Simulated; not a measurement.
**Tuning gaps by epitaxial strain**

Plane-wave DFT, PBE, scalar-relativistic PAW potentials, cutoff 420 eV, no spin-orbit coupling; no spin polarisation. Equal strain along a and b of the conventional cell, c and the atoms relaxed; gaps sought over the whole zone. A star marks a structure that wasn't matched here to a measured phase, so it may never have been made and needn't be stable; unstarred phases aren't always the most stable ones.

```csv
crystal,strain: gap (eV)
SnO₂ (P4_2/mnm),-4.5 %: 1.087; -3.0 %: 0.942; -1.5 %: 0.804; +0.0 %: 0.681; +1.5 %: 0.577; +3.0 %: 0.500; +4.5 %: 0.451
SiC (P6_3mc),-6.0 %: 1.351; -4.0 %: 1.726; -2.0 %: 2.042; +0.0 %: 2.307; +2.0 %: 2.447; +4.0 %: 2.169; +6.0 %: 1.910
SnO (P4/nmm),-6.0 %: 0.254; -4.0 %: 0.176; -2.0 %: 0.290; +0.0 %: 0.494; +2.0 %: 0.734; +4.0 %: 0.947; +6.0 %: 1.133
AlGaP₂ (P-4m2)*,-4.5 %: 1.155; -3.0 %: 1.322; -1.5 %: 1.480; +0.0 %: 1.632; +1.5 %: 1.508; +3.0 %: 1.312; +4.5 %: 1.118
AlN (P6_3mc),-4.5 %: 4.438; -3.0 %: 4.410; -1.5 %: 4.333; +0.0 %: 4.034; +1.5 %: 3.735; +3.0 %: 3.445; +4.5 %: 3.168
```

Task: What are the slopes on either side of zero strain, and why can they differ?

Result: SnO₂ (P4_2/mnm) -82 and -69; SiC (P6_3mc) +133 and +70; SnO (P4/nmm) +102 and +120; AlGaP₂ (P-4m2)* +101 and -83; AlN (P6_3mc) -199 and -199 meV per % (over the first step on the compressive side, then on the tensile side; a positive slope means the gap grows as the plane is stretched). The slope drops from the first side to the second in SiC (P6_3mc), AlGaP₂ (P-4m2)*. The gap is the smallest distance between any valence top and conduction valley, so its slope drops where another pair takes over. In SiC (P6_3mc), AlGaP₂ (P-4m2)* the strain keeps the symmetry, so nothing splits at zero; most likely two bands or valleys cross within a step of it. A crossing can only lower the slope, so where it rises, as in SnO (P4/nmm), the cause is curvature. Relaxations kept the strained cell's symmetry, so distortions at large strain weren't sought, and coherent films seldom hold more than 2 to 3 %. The slope of one pair of band edges is as a rule more reliable than the Kohn–Sham gap, while the strain at which pairs cross shifts with the functional.

Cost: about 19 core-minutes for the runs cited, on Intel Xeon 6975P-C (Granite Rapids), Arm Neoverse V1, Intel Xeon Platinum 8488C (Sapphire Rapids) (shared hosts).